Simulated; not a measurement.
# A single-point run on LaCuSO

Aim: for LaCuSO, a database structure at a slightly changed volume, find whether it is a metal or has a gap, how the charge is shared and how far the cell is from equilibrium. The atoms and the cell stay fixed.

Computed, not measured: unnamed code, DFT, r2SCAN, no spin polarisation, plane waves, PAW.

**What was measured.**

From “Optimizing accuracy and efficacy in data-driven materials discovery for the solar production of hydrogen”, 2021, arxiv:2102.01154, for a bulk crystal of LaCuSO: band gap 3.1 eV.

How close the calculation comes is told below.

## (1) Geometry

It takes space group P4/nmm (No. 129, tetragonal). The conventional cell has a = 4.021 Å, b = 4.021 Å, c = 8.570 Å, α = 90.00°, β = 90.00°, γ = 90.00°. O (site symmetry -4m2) has 4 La at 2.38 Å as nearest neighbours. S (site symmetry 4mm) is surrounded by 4 Cu at 2.44 Å. Around La (site symmetry 4mm) lie 4 O at 2.38 Å. Around Cu (site symmetry -4m2) lie 4 S at 2.44 Å.

As a file:

```xyz
8
Lattice="4.0210 0.0000 0.0000 0.0000 4.0210 0.0000 0.0000 0.0000 8.5702" Properties=species:S:1:pos:R:3 pbc="T T T"
O     1.0052    3.0157    0.0000
O     3.0157    1.0052    0.0000
S     1.0052    1.0052    5.6649
S     3.0157    3.0157    2.9053
La    1.0052    1.0052    1.2667
La    3.0157    3.0157    7.3035
Cu    1.0052    3.0157    4.2851
Cu    3.0157    1.0052    4.2851
```

It is a restart: the density comes from an earlier run on this cell.

## (2) The run

File input.yaml:

```yaml
crystal:
  lattice:
    - [4.02098964, 0.0, 0.0]
    - [0.0, 4.02098964, 0.0]
    - [0.0, 0.0, 8.57015896]
  atoms:
    - { symbol: O, position: [0.25, 0.75, 0.0] }
    - { symbol: O, position: [0.75, 0.25, 0.0] }
    - { symbol: S, position: [0.25, 0.25, 0.661] }
    - { symbol: S, position: [0.75, 0.75, 0.339] }
    - { symbol: La, position: [0.25, 0.25, 0.1478] }
    - { symbol: La, position: [0.75, 0.75, 0.8522] }
    - { symbol: Cu, position: [0.25, 0.75, 0.5] }
    - { symbol: Cu, position: [0.75, 0.25, 0.5] }
  symmetry: { tolerance: 0.0003 }
kpoints:
  mp_grid: { grid: [6, 6, 3], shift: [0, 0, 0] }
  band_path:
    path:
      - [0.0, 0.0, 0.0]
      - [0.0, 0.5, 0.0]
      - [0.5, 0.5, 0.0]
      - [0.0, 0.0, 0.0]
      - [0.0, 0.0, 0.5]
      - [0.0, 0.5, 0.5]
      - [0.5, 0.5, 0.5]
      - [0.0, 0.0, 0.5]
      - [0.0, 0.5, 0.0]
      - [0.0, 0.5, 0.5]
      - [0.5, 0.5, 0.0]
    npoints: 6
magnetization:
  spin_polarized: false
scf:
  occupations: { method: gaussian, width: 0.0464 }
  lower_state_search: "off"
  max_iter: 200
hamiltonian:
  pseudopotentials: { kind: paw }
  xc: r2scan
basis:
  ecutwfc: 500
  fft_grid_basis: typed
output:
  forces: true
  stress: true
  eigenvalues: true
  bader: true
  populations: true
  elf: true
  write_potential: true
  volumetric_format: npy
  dos:
    e_range: [-12, 8]
    de: 0.05
    projected: { site_lists: { Cu: [Cu], La: [La], O: [O], S: [S] } }
checkpoint:
  read: saved_state
```

The program printed, cut to the lines that bear on the results:

```text
Warning: RAYON_NUM_THREADS=1 ignored (pool sized by the plan → 1); use --threads N
La: projections on atomic orbitals take those of the free atom [Kr 4d10] 4f0 5s2 5p6 5d1 6s2, of charge +0.00 (hamiltonian.pseudopotentials.projection_atoms); the dataset's partial waves leave at most 1.9e-5 of an orbital's norm unspanned inside its sphere
[...]
Pseudopotentials: kind: paw
Pseudopotential: O, paw, valence charge 6, recommended cutoff 500 eV (meta_gga), O.paw
Pseudopotential: S, paw, valence charge 6, recommended cutoff 500 eV (meta_gga), S.paw
Pseudopotential: La, paw, valence charge 11, recommended cutoff 500 eV (meta_gga), La.paw
Pseudopotential: Cu, paw, valence charge 19, recommended cutoff 500 eV (meta_gga), Cu.paw
Functional definition: r2SCAN
[...]
Crystal: 8 atoms, lattice volume = 138.565 Å³
Basis set: ecut = 500 eV, 3535 PW (Γ), exchange–correlation on 120×120×256 points (64 copies of the dense FFT grid, shifted against one another)
Bands: 51, of which v1, the nominal top of the filled ones, is band 42 counted from 1 (41 counted from 0)
Symmetry: 16 space group operations
Space group: P4/nmm (ITA 129), of the structure as read, at distance tolerance 1.6e-3 Å
k-points: 20 of 108
[...]
SCF iter   1: F=-28753.529478 eV  HF=-28753.527601 eV  |F-HF|=1.88e-3  |Δ(HF+E_count)|=         —  Δρ=1.42e-3  dr2=1.88e-3  dr2_τ=1.07e-3  ethr=7.67e-6  ⟨swp⟩=2.6  Hψ=6333  notcnv=0
[...]
NSCF: frozen V_eff on 61 k-points
SCF converged after 7 iterations
Free energy (F): -28753.530861 eV
[...]
E sigma→0 (E₀):  -28753.530861 eV
Fermi energy:    12.039999 eV
[...]
--- Forces (eV/Å), atoms counted from 1 ---
  atom   1  O      0.00000000     0.00000000    -0.00000000
  atom   2  O      0.00000000     0.00000000    -0.00000000
  atom   3  S      0.00000000     0.00000000    -0.29227441
  atom   4  S      0.00000000     0.00000000     0.29227441
  atom   5  La     0.00000000     0.00000000    -0.23745223
  atom   6  La     0.00000000     0.00000000     0.23745223
  atom   7  Cu     0.00000000     0.00000000     0.00000000
  atom   8  Cu     0.00000000     0.00000000    -0.00000000
[...]
--- Stress (GPa, compression-positive) ---
       -3.073224       0.000000       0.000000
        0.000000      -3.073224       0.000000
        0.000000       0.000000      -2.218025
  P = ⅓ Tr σ = -2.7882 GPa (-27.882 kbar)
--- Band table (eV; the first three rows and the last of 20) ---
[...]
--- Löwdin populations: 8 sites ---
  site symbol       q [e]
     0      O      6.5420
     1      O      6.5420
     2      S      6.6685
     3      S      6.6685
     4     La     10.1803
     5     La     10.1803
     6     Cu     18.4102
     7     Cu     18.4102
  spilling = 0.004738 (of n_electrons = 84.000000)
--- Bader charges: 8 sites ---
  site symbol  charge [e]  shift [e]
     0      O     -1.3389     0.0003
     1      O     -1.3389     0.0003
     2      S     -1.1445     0.0023
     3      S     -1.1445     0.0023
     4     La      2.0520     0.0003
     5     La      2.0520     0.0003
     6     Cu      0.4314     0.0023
     7     Cu      0.4314     0.0023
  estimated error of the sums over rays = 3.8e-4 e
```

Wall time 98 s (1 thread of an Arm CPU, shared host); peak memory 0.76 GiB.

## (3) Forces on the atoms, stress on the cell

Sizes of the largest forces and where they point against the nearest neighbour:

| atom | force (eV/Å) | nearest | distance (Å) | direction |
| --- | --- | --- | --- | --- |
| S3 | 0.292 | Cu7 | 2.44 | (others are as near) |
| S4 | 0.292 | Cu7 | 2.44 | (others are as near) |
| La5 | 0.237 | O1 | 2.38 | (others are as near) |
| La6 | 0.237 | O1 | 2.38 | (others are as near) |

Diagonalising the stress gives -3.07, -3.07, -2.22 GPa, so P = -2.79 GPa (positive in compression).

## (4) Bands along the path

Levels near the valence-band top on the mesh at the path's corners (eV):

| point | band 40 | band 41 | band 42 | band 43 | band 44 | band 45 |
| --- | --- | --- | --- | --- | --- | --- |
| Γ | -0.36 | 0.00 | 0.00 | 1.99 | 2.20 | 2.55 |
| X | -0.67 | -0.64 | -0.64 | 2.54 | 2.54 | 3.00 |
| M | -1.69 | -1.05 | -1.05 | 3.11 | 3.11 | 3.40 |
| Γ | -0.36 | 0.00 | 0.00 | 1.99 | 2.20 | 2.55 |
| Z | -0.71 | -0.08 | -0.08 | 2.09 | 2.45 | 2.61 |
| R | -0.61 | -0.60 | -0.60 | 2.62 | 2.62 | 3.03 |
| A | -1.70 | -1.05 | -1.05 | 3.21 | 3.21 | 3.48 |
| Z | -0.71 | -0.08 | -0.08 | 2.09 | 2.45 | 2.61 |
| X | -0.67 | -0.64 | -0.64 | 2.54 | 2.54 | 3.00 |
| R | -0.61 | -0.60 | -0.60 | 2.62 | 2.62 | 3.03 |
| M | -1.69 | -1.05 | -1.05 | 3.11 | 3.11 | 3.40 |

The same bands between the corners:

```
distance (1/Å)  band 42  band 43
          0.00     0.00     1.99
          0.26    -0.10     2.36
          0.52    -0.35     2.50
          0.78    -0.64     2.54
          1.04    -0.66     2.72
          1.30    -0.95     2.88
          1.56    -1.05     3.11
          1.93    -0.79     2.81
          2.30    -0.41     2.86
          2.67     0.00     1.99
          2.79    -0.02     2.01
          2.91    -0.06     2.06
          3.03    -0.08     2.09
          3.29    -0.19     2.43
          3.56    -0.40     2.58
          3.82    -0.60     2.62
          4.08    -0.66     2.90
          4.34    -0.96     3.10
          4.60    -1.05     3.21
          4.96    -0.80     2.95
          5.33    -0.28     2.85
          5.70    -0.08     2.09
          5.99    -0.17     2.41
          6.28    -0.36     2.51
          6.56    -0.64     2.54
          6.69    -0.63     2.56
          6.81    -0.61     2.60
          6.93    -0.60     2.62
          7.22    -0.66     2.85
          7.51    -0.95     2.93
          7.79    -1.05     3.11
```

## (5) Total and projected density of states

States per cell by energy window, from dos.tsv and pdos.tsv (tetrahedra; eV from the Fermi level):

| from | to | total | Cu d | La d | La f | O p | S p |
| --- | --- | --- | --- | --- | --- | --- | --- |
| -7.0 | -6.0 | 3.41 | 0.30 | 0.24 | 0.01 | 0.12 | 1.90 |
| -6.0 | -5.0 | 7.54 | 1.31 | 0.87 | 0.04 | 1.54 | 3.33 |
| -5.0 | -4.0 | 9.16 | 1.27 | 0.95 | 0.20 | 4.31 | 2.01 |
| -4.0 | -3.0 | 9.00 | 5.00 | 0.26 | 0.18 | 3.08 | 0.19 |
| -3.0 | -2.0 | 8.65 | 7.80 | 0.08 | 0.03 | 0.10 | 0.48 |
| -2.0 | -1.0 | 6.25 | 3.86 | 0.17 | 0.07 | 0.11 | 1.84 |
| -1.0 | 0.0 | 0.00 | 0.00 | 0.00 | 0.00 | 0.00 | 0.00 |
| 0.0 | 1.0 | 0.00 | 0.00 | 0.00 | 0.00 | 0.00 | 0.00 |
| 1.0 | 2.0 | 4.06 | 0.10 | 1.41 | 1.06 | 0.08 | 0.21 |

On the mesh the valence top lies at -0.99 eV and the conduction bottom at 0.99 eV on this scale. The bands computed are complete only to about 2.7 eV above the Fermi level.

## (6) How the electrons are shared

Gathered by element (positive charge: electrons given up): Löwdin charges also hold the electrons that the projection spills.

| element | atoms | Bader charge (e) | Bader volume (Å³) | Löwdin charge (e) |
| --- | --- | --- | --- | --- |
| O | 2 | -1.34 | 13.1 | -0.54 |
| S | 2 | -1.14 | 23.7 | -0.67 |
| La | 2 | +2.05 | 19.3 | +0.82 |
| Cu | 2 | +0.43 | 13.2 | +0.59 |

Löwdin charges rest on a small set of atomic orbitals that misses 0.5 % of the electrons, so they need not add up to the cell's charge and can differ from Bader's even in sign.

## (7) Real-space fields

Maps in the plane spanned by a and b at height 0.000 along c (axes of the input's cell), one cell: a runs left to right (12 points from zero), b bottom to top (12 points), 90° apart. Inside the augmentation spheres the fields are the smooth ones.

Valence density. Values in e/Å³, 12 rows by 12 columns:
```
0.17 0.42 0.98 1.42 0.98 0.42 0.17 0.12 0.15 0.18 0.15 0.12
0.29 0.98 3.43 5.37 3.43 0.98 0.29 0.15 0.17 0.20 0.17 0.15
0.36 1.42 5.37 7.60 5.37 1.42 0.36 0.18 0.20 0.23 0.20 0.18
0.29 0.98 3.43 5.37 3.43 0.98 0.29 0.15 0.17 0.20 0.17 0.15
0.17 0.42 0.98 1.42 0.98 0.42 0.17 0.12 0.15 0.18 0.15 0.12
0.12 0.17 0.29 0.36 0.29 0.17 0.12 0.17 0.29 0.36 0.29 0.17
0.17 0.12 0.15 0.18 0.15 0.12 0.17 0.42 0.98 1.42 0.98 0.42
0.29 0.15 0.17 0.20 0.17 0.15 0.29 0.98 3.43 5.37 3.43 0.98
0.36 0.18 0.20 0.23 0.20 0.18 0.36 1.42 5.37 7.60 5.37 1.42
0.29 0.15 0.17 0.20 0.17 0.15 0.29 0.98 3.43 5.37 3.43 0.98
0.17 0.12 0.15 0.18 0.15 0.12 0.17 0.42 0.98 1.42 0.98 0.42
0.12 0.17 0.29 0.36 0.29 0.17 0.12 0.17 0.29 0.36 0.29 0.17
```

ELF. Ten even steps from '0' (0.05) to '9' (0.82):
```
179997100000
499899401210
598289502420
499899401210
179997100000
014541014541
100000179997
401210499899
502420598289
401210499899
100000179997
014541014541
```

Atoms within 0.2 Å of the plane, in fractions of a and b: O at (0.25, 0.75), O at (0.75, 0.25).

Scans along the contacts give these minima of the density:

| contact | length (Å) | minimum at (fraction) | density (e/Å³) | ELF |
| --- | --- | --- | --- | --- |
| O1–La5 | 2.376 | 0.45 | 0.452 | 0.22 |
| S3–Cu7 | 2.438 | 0.55 | 0.378 | 0.19 |
| Cu7–Cu8 | 2.843 | 0.50 | 0.162 | 0.14 |

```
fraction  O1–La5  S3–Cu7  Cu7–Cu8
     0.2    3.43    1.05     5.06
     0.3    1.21       1    0.705
     0.4   0.533   0.628    0.222
     0.5   0.495     0.4    0.162
     0.6   0.934   0.433    0.222
     0.7    1.53    1.59    0.705
     0.8    1.62    8.98     5.06
```

(Smooth valence density in e/Å³ at fractions of each contact.)

## (8) Results

```
                                      quantity                                   value
                                 largest force                         0.292 eV/Å on S
                                      pressure                                -2.8 GPa
formation energy (elements from separate runs)                           -2.26 eV/atom
                           gap (mesh and path)                         1.99 eV, direct
                                 Bader charges  O -1.34, S -1.14, La +2.05, Cu +0.43 e
```

**Reading.** There is a gap of 1.99 eV, direct at the points sampled; within 0.7 eV of the edges the states project mainly on Cu d (56 %) and S p (35 %) below and La d (31 %), La f (24 %) and Cu s (15 %) above. A semilocal functional usually gives too small a gap. La loses most charge (+2.05 e on average) and O gains most (-1.34 e). Set against separate runs on the elements (O2 molecule, alpha-S8 (Fddd), La dhcp, Cu fcc), it forms at -2.26 eV per atom, so it holds against falling apart into elements. The atoms are not at rest: the largest force, 0.29 eV/Å, acts on S.

Against the measured gap of LaCuSO, 3.1 eV (quoted in “Optimizing accuracy and efficacy in data-driven materials discovery for the solar production of hydrogen”, 2021, arxiv:2102.01154), the calculated 1.99 eV is off by -35.8 %. The calculation is for zero temperature, without spin-orbit coupling, at a pressure of -2.8 GPa, and reads a Kohn-Sham gap on the points sampled.
